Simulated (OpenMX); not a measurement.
# HfO2 (Fm-3m) in OpenMX: reference runs

Reference runs on HfO2: the cell as given and a disturbed copy.

Everything below comes from runs of OpenMX 3.8.5. Logs are shortened: lines on timing, memory, paths and dates and some standing lists are left out, and cuts for length are marked.

### 1 The structure

Symmetry: Fm-3m, No. 225, cubic system. The conventional cell has a = 5.115 Å, b = 5.115 Å, c = 5.115 Å, α = 90.00°, β = 90.00°, γ = 90.00°. Hf (site symmetry m-3m) has 8 O at 2.21 Å as nearest neighbours. Around O (site symmetry -43m) lie 4 Hf at 2.21 Å.

Measurements of this composition are mostly on another form, of space group No. 14.

### 2 Single point, PBE

HfO2.dat

```
System.CurrrentDirectory             ./
System.Name                          HfO2
DATA.PATH                            ./DFT_DATA13
level.of.stdout                      1
level.of.fileout                     0
Species.Number                       2
<Definition.of.Atomic.Species
  Hf  Hf7.0-s3p2d2f1         Hf_PBE13
  O   O6.0-s2p2d1            O_PBE13
Definition.of.Atomic.Species>

Atoms.Number                         3
Atoms.SpeciesAndCoordinates.Unit     FRAC
<Atoms.SpeciesAndCoordinates
    1  Hf    0.0000000000    0.0000000000    0.0000000000   6.000  6.000
    2  O     0.7500000000    0.7500000000    0.7500000000   3.000  3.000
    3  O     0.2500000000    0.2500000000    0.2500000000   3.000  3.000
Atoms.SpeciesAndCoordinates>

Atoms.UnitVectors.Unit               Ang
<Atoms.UnitVectors
     0.0000000000    2.5575000000    2.5575000000
     2.5575000000    0.0000000000    2.5575000000
     2.5575000000    2.5575000000    0.0000000000
Atoms.UnitVectors>

scf.XcType                           GGA-PBE
scf.SpinPolarization                 off
scf.ElectronicTemperature            580.226
scf.energycutoff                     350.0
scf.maxIter                          100
scf.EigenvalueSolver                 band
scf.Kgrid                            9 9 9
scf.Mixing.Type                      rmm-diisk
scf.Init.Mixing.Weight               0.05
scf.Min.Mixing.Weight                0.001
scf.Max.Mixing.Weight                0.3
scf.Mixing.History                   25
scf.Mixing.StartPulay                8
scf.criterion                        1.0e-8
scf.stress.tensor                    on
MD.Type                              nomd
```

Potentials or basis: OpenMX 2013 PBE set, Hf7.0-s3p2d2f1, O6.0-s2p2d1, grid cutoff 350 Ry.

Run with:

```console
$ openmx HfO2.dat -nt 1 > HfO2.std
```

HfO2.out:

```text
Required cutoff energy (Ryd) for 3D-grids = 350.0000
      Used cutoff energy (Ryd) for 3D-grids = 324.5129, 324.5129, 324.5129
  Num. of grids of a-, b-, and c-axes = 32, 32, 32

  Num.Grid1.    32
  Num.Grid2.    32
  Num.Grid3.    32

  Cell_Volume =    225.773741505071 (Bohr^3)
  GridVol     =      0.006890067795 (Bohr^3)
  Cell vectors (bohr) of the grid cell (gtv)
    gtv_a =  0.000000000000,  0.151030444243,  0.151030444243
    gtv_b =  0.151030444243,  0.000000000000,  0.151030444243
    gtv_c =  0.151030444243,  0.151030444243,  0.000000000000
    |gtv_a| =  0.213589302580
    |gtv_b| =  0.213589302580
    |gtv_c| =  0.213589302580

***********************************************************

***********************************************************
                  SCF history at MD= 1
***********************************************************

   SCF=   1  NormRD=  1.000000000000  Uele= -21.843566510595
   SCF=   2  NormRD=  2.363753161202  Uele= -21.709957350146
   SCF=   3  NormRD=  2.314633913155  Uele= -21.693506067755
   SCF=   4  NormRD=  1.150733372090  Uele= -21.318057624831
   SCF=   5  NormRD=  0.534414148505  Uele= -21.103116460654
   SCF=   6  NormRD=  0.396150439567  Uele= -21.043192343345
   SCF=   7  NormRD=  0.282001845199  Uele= -21.043481361995
   SCF=   8  NormRD=  0.196212273628  Uele= -21.043797818141
   SCF=   9  NormRD=  0.008626323623  Uele= -21.030897333409
   SCF=  10  NormRD=  0.009902841486  Uele= -21.019194195902
   SCF=  11  NormRD=  0.000641438137  Uele= -21.020382878951
   SCF=  12  NormRD=  0.000182002827  Uele= -21.020780845925
   SCF=  13  NormRD=  0.000020052373  Uele= -21.020637337958
   SCF=  14  NormRD=  0.000000833045  Uele= -21.020621368176
   SCF=  15  NormRD=  0.000000290599  Uele= -21.020620994242
   SCF=  16  NormRD=  0.000000065839  Uele= -21.020620814561
   SCF=  17  NormRD=  0.000000015708  Uele= -21.020620773718
   SCF=  18  NormRD=  0.000000004960  Uele= -21.020620764807

***********************************************************
        Total energy (Hartree) at MD = 1
***********************************************************

  Uele.        -21.020620764807

  Ukin.         38.095945795974
  UH0.       -1462.221953359381
  UH1.           0.078694839628
  Una.         -46.470556130523
  Unl.           4.864436350158
  Uxc0.         -9.783254479513
  Uxc1.         -9.783254479513
  Ucore.      1398.627577077739
  Uhub.          0.000000000000
  Ucs.           0.000000000000
  Uzs.           0.000000000000
  Uzo.           0.000000000000
[... 129 lines left out ...]
   sum over m      0.169747016  0.169747016   0.339494031   0.000000000
  s           2    0.023175804  0.023175804   0.046351608   0.000000000
   sum over m      0.023175804  0.023175804   0.046351608   0.000000000
   sum over m+mul  1.194413337  1.194413337   2.388826674   0.000000000
  px          0    0.997766417  0.997766417   1.995532834   0.000000000
  py          0    0.997766407  0.997766407   1.995532814   0.000000000
  pz          0    0.997766407  0.997766407   1.995532814   0.000000000
   sum over m      2.993299231  2.993299231   5.986598462   0.000000000
  px          1    0.093058482  0.093058482   0.186116963   0.000000000
  py          1    0.093058472  0.093058472   0.186116944   0.000000000
  pz          1    0.093058475  0.093058475   0.186116951   0.000000000
   sum over m      0.279175429  0.279175429   0.558350858   0.000000000
   sum over m+mul  3.272474660  3.272474660   6.544949320   0.000000000
  d3z^2-r^2   0    0.110743301  0.110743301   0.221486601   0.000000000
  dx^2-y^2    0    0.110743499  0.110743499   0.221486999   0.000000000
  dxy         0    0.215283647  0.215283647   0.430567294   0.000000000
  dxz         0    0.215283660  0.215283660   0.430567320   0.000000000
  dyz         0    0.215283689  0.215283689   0.430567378   0.000000000
   sum over m      0.867337796  0.867337796   1.734675593   0.000000000
  d3z^2-r^2   1   -0.008955461 -0.008955461  -0.017910922   0.000000000
  dx^2-y^2    1   -0.008955460 -0.008955460  -0.017910920   0.000000000
  dxy         1    0.012251916  0.012251916   0.024503832   0.000000000
  dxz         1    0.012251914  0.012251914   0.024503829   0.000000000
  dyz         1    0.012251896  0.012251896   0.024503793   0.000000000
   sum over m      0.018844806  0.018844806   0.037689611   0.000000000
   sum over m+mul  0.886182602  0.886182602   1.772365204   0.000000000
  f5z^2-3r^2  0    0.028421186  0.028421186   0.056842373   0.000000000
  f5xz^2-xr^2 0    0.031583533  0.031583533   0.063167065   0.000000000
  f5yz^2-yr^2 0    0.031583527  0.031583527   0.063167053   0.000000000
  fzx^2-zy^2  0    0.033480905  0.033480905   0.066961810   0.000000000
  fxyz        0    0.055873024  0.055873024   0.111746048   0.000000000
  fx^3-3*xy^2 0    0.030318655  0.030318655   0.060637311   0.000000000
  f3yx^2-y^3  0    0.030318638  0.030318638   0.060637277   0.000000000
   sum over m      0.241579468  0.241579468   0.483158937   0.000000000
   sum over m+mul  0.241579468  0.241579468   0.483158937   0.000000000

    2    O          Up spin      Down spin     Sum           Diff
            multiple
  s           0    0.850369161  0.850369161   1.700738323   0.000000000
   sum over m      0.850369161  0.850369161   1.700738323   0.000000000
  s           1   -0.003752305 -0.003752305  -0.007504609   0.000000000
   sum over m     -0.003752305 -0.003752305  -0.007504609   0.000000000
   sum over m+mul  0.846616857  0.846616857   1.693233713   0.000000000
  px          0    0.780173259  0.780173259   1.560346517   0.000000000
  py          0    0.780173328  0.780173328   1.560346657   0.000000000
  pz          0    0.780173340  0.780173340   1.560346680   0.000000000
   sum over m      2.340519927  2.340519927   4.681039854   0.000000000
  px          1    0.005153726  0.005153726   0.010307452   0.000000000
  py          1    0.005153725  0.005153725   0.010307450   0.000000000
  pz          1    0.005153731  0.005153731   0.010307462   0.000000000
[... 20 lines left out ...]
   sum over m      2.340519927  2.340519927   4.681039853   0.000000000
  px          1    0.005153726  0.005153726   0.010307452   0.000000000
  py          1    0.005153725  0.005153725   0.010307450   0.000000000
  pz          1    0.005153731  0.005153731   0.010307462   0.000000000
   sum over m      0.015461182  0.015461182   0.030922363   0.000000000
   sum over m+mul  2.355981108  2.355981108   4.711962217   0.000000000
  d3z^2-r^2   0   -0.000270183 -0.000270183  -0.000540367   0.000000000
  dx^2-y^2    0   -0.000270184 -0.000270184  -0.000540369   0.000000000
  dxy         0    0.000205790  0.000205790   0.000411580   0.000000000
  dxz         0    0.000205790  0.000205790   0.000411580   0.000000000
  dyz         0    0.000205789  0.000205789   0.000411577   0.000000000
   sum over m      0.000077001  0.000077001   0.000154002   0.000000000
   sum over m+mul  0.000077001  0.000077001   0.000154002   0.000000000

***********************************************************
       xyz-coordinates (Ang) and forces (Hartree/Bohr)
***********************************************************

<coordinates.forces
  3
    1    Hf     0.00000   0.00000   0.00000   0.000000000209 -0.000000000000 -0.000000000000
    2     O     3.83625   3.83625   3.83625  -0.000367444004 -0.000367489935 -0.000362879653
    3     O     1.27875   1.27875   1.27875   0.000367443796  0.000367489936  0.000362879654
coordinates.forces>

***********************************************************
       Fractional coordinates of the final structure
***********************************************************

     1     Hf     0.00000000000000   0.00000000000000   0.00000000000000
     2      O     0.75000000000000   0.75000000000000   0.75000000000000
     3      O     0.25000000000000   0.25000000000000   0.25000000000000
```

HfO2.std:

```text
*******************************************************
 Welcome to OpenMX   Ver. 3.8.5
 Copyright (C), 2002-2014, T. Ozaki
 OpenMX comes with ABSOLUTELY NO WARRANTY.
 This is free software, and you are welcome to
 redistribute it under the constitution of the GNU-GPL.
*******************************************************
[... 223 lines left out ...]
  Uzs   =       0.000000000000
  Uzo   =       0.000000000000
  Uef   =       0.000000000000
  UvdW  =       0.000000000000
  Utot  =     -86.592364385432

*******************************************************
             MD or geometry opt. at MD = 1
*******************************************************

outputting data on grids to files...

The calculation was normally finished.
```

It took 1.9 min on 1 thread of AMD EPYC 9B45 (Zen 5), shared host; peak memory 0.7 GiB.

Results:

```
Free energy            : -2356.2983 eV
Pressure               : -6.3 GPa
Band gap on the k mesh : 3.87 eV, indirect (least direct gap 4.01 eV)
Mulliken charges       : Hf +0.81; O -0.41 e
```

Caveat: Mulliken charges move with the basis; spin-orbit coupling is left out, which moves the levels of the heavy elements; an odd mesh through Γ misses points on the zone boundary, where band edges often lie; the basis of atomic orbitals isn't converged, which shifts pressures, moduli and gaps.

### 3 Single point, PBE (atoms moved at random, drawn with an rms of 0.05 Å)

HfO2.dat, as its differences from that of step 2:

```diff
@@ -14,5 +14,5 @@
 <Atoms.SpeciesAndCoordinates
-    1  Hf    0.0000000000    0.0000000000    0.0000000000   6.000  6.000
-    2  O     0.7500000000    0.7500000000    0.7500000000   3.000  3.000
-    3  O     0.2500000000    0.2500000000    0.2500000000   3.000  3.000
+    1  Hf    0.0090260000    0.0007760000   -0.0152430000   6.000  6.000
+    2  O     0.7464370000    0.7487370000    0.7572420000   3.000  3.000
+    3  O     0.2510910000    0.2400870000    0.2500430000   3.000  3.000
 Atoms.SpeciesAndCoordinates>
```

Potentials or basis: OpenMX 2013 PBE set, Hf7.0-s3p2d2f1, O6.0-s2p2d1, grid cutoff 350 Ry.

Run with:

```console
$ openmx HfO2.dat -nt 1 > HfO2.std
```

It took 1.9 min on 1 thread of AMD EPYC 9B45 (Zen 5), shared host; peak memory 0.7 GiB.

It converged, with:

```yaml
Free_energy: -2356.2828 eV
Pressure: -6.0 GPa
Largest_force: 0.454 eV/Å
Band_gap_on_the_k_mesh: 3.87 eV, indirect (least direct gap 4.00 eV)
Mulliken_charges: Hf +0.81; O -0.40 e
```

Forces on the atoms (eV/Å):
```
Hf   0.125  0.057 -0.144
O   -0.443 -0.091 -0.033
O    0.319  0.018  0.211
```

Levels at points of the mesh, in eV from the valence-band top:
```
           k point  band 9  band 10  band 11  band 12  band 13  band 14  band 15  band 16
(0.00, 0.00, 0.00)   -5.01    -0.60    -0.57    -0.56     3.87     3.90     6.36    10.39
```

Caveat: Mulliken charges move with the basis; spin-orbit coupling is left out, which moves the levels of the heavy elements; an odd mesh through Γ misses points on the zone boundary, where band edges often lie; the basis of atomic orbitals isn't converged, which shifts pressures, moduli and gaps.
